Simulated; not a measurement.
Crystal: LuAl2Ge2.

```
Lu Ge Al
1.0
     4.16000    0.00000    0.00000
    -2.08000    3.60267    0.00000
     0.00000    0.00000    6.61500
Lu Ge Al
1 2 2
Direct
  0.00000 0.00000 0.00000
  0.66667 0.33333 0.74863
  0.33333 0.66667 0.25137
  0.66667 0.33333 0.35850
  0.33333 0.66667 0.64150
```

| Quantity | Value |
| --- | --- |
| Program | unnamed code |
| Task | single point |
| Functional | PBE |
| Potentials or basis | built-in PAW |
| Cutoff | 420 eV (not typed: the program's choice for these potentials) |
| k mesh | 7 × 7 × 4 |
| Occupations | fermi-dirac, width 0.05 eV |
| Spin | no spin polarisation |

On this cell: pressure 2.5 GPa; largest force 0.095 eV/Å; band gap on the k mesh none (metal or under the smearing width).

The same run follows on a disturbed copy (atoms moved at random, drawn with an rms of 0.05 Å):

```
Lu Ge Al
1.0
     4.16000    0.00000    0.00000
    -2.08000    3.60267    0.00000
     0.00000    0.00000    6.61500
Lu Ge Al
1 2 2
Direct
  0.98520 0.99862 0.00457
  0.66170 0.32287 0.74385
  0.32332 0.66278 0.25136
  0.66458 0.34204 0.36587
  0.32038 0.66019 0.63724
```

Task: What changes?

Result: The energy (extrapolated to zero smearing) moves by +10.1 meV/atom; pressure 2.8 GPa; largest force 0.724 eV/Å; band gap on the k mesh none (metal or under the smearing width).

Forces in eV/Å, atoms in the order of the input:
```
Lu   0.200 -0.086 -0.212
Ge  -0.392  0.156  0.588
Ge   0.001  0.252 -0.144
Al  -0.057 -0.270 -0.499
Al   0.247 -0.053  0.266
```

Stress tensor (GPa, compression positive):
```
 3.87  0.56 -0.19
 0.56  2.93 -0.27
-0.19 -0.27  1.73
```

Time and hardware: of two timed runs behind this (PBE single point; inputs of 5 atoms), the shorter took 3 s of wall time and the longer 10 s, on 2 threads of Intel Xeon Platinum 8581C (Emerald Rapids). Launch command: `dft run input.yaml --threads 2 --pin off --max-ram 5120MiB --backend cpu --events-out ev --progress --plain --runs-dir out`. The hosts were shared, and the program was a development build.
